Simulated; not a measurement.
# AgAu$_{3}$: how the energy converges with the cutoff

AgAu$_{3}$, Pm-3m, a = 4.122 Å. The structure is a Materials Project entry; whether it is the stable form wasn't checked. The program: PBE, PAW, cutoff varied, Γ-centred 10×10×10 mesh on 4 atoms, Gaussian smearing 0.10 eV; no spin polarisation. Single points at one geometry, the cutoff alone changed; ΔE is the energy at zero smearing over the run at 600 eV (runs within 0.3 meV/atom of it are left out). The runs up to 350 eV lie under the cutoff recommended for these PAW datasets.

```
cutoff (eV)  ΔE (meV/atom)
        200        9908.75
        250              ?
        300         106.69
        350           6.46
        420           1.47
```

Problem. Assume ΔE falls exponentially with the cutoff, fit y = ln ΔE against x, the cutoff in eV, to the other rows, and predict the missing value.

Solution. y = 9.201, 4.670, 1.866, 0.385. Means x = 317.5, y = 4.0305; Σ(Δx)² = 25675, ΣΔxΔy = -1063; the slope is their ratio. y = 17.17 − 0.04139 x, a factor of ten per 56 eV. At 250 eV this gives ΔE = 918.28 meV/atom. The run gave 1244.11, a ratio of 0.74. Between neighbouring rows the decay runs from a factor of ten per 41 eV to one per 109 eV, so one exponential is only a rough guide. The fast fall gives way to a slow tail, so a fit to low cutoffs promises convergence too early.

Cost: 7 of the runs behind this (PBE single point; inputs of 4 atoms) took 1 to 4.3 s of wall time each (median 1.8 s), on 2 threads (processor not recorded). The program was a development build.
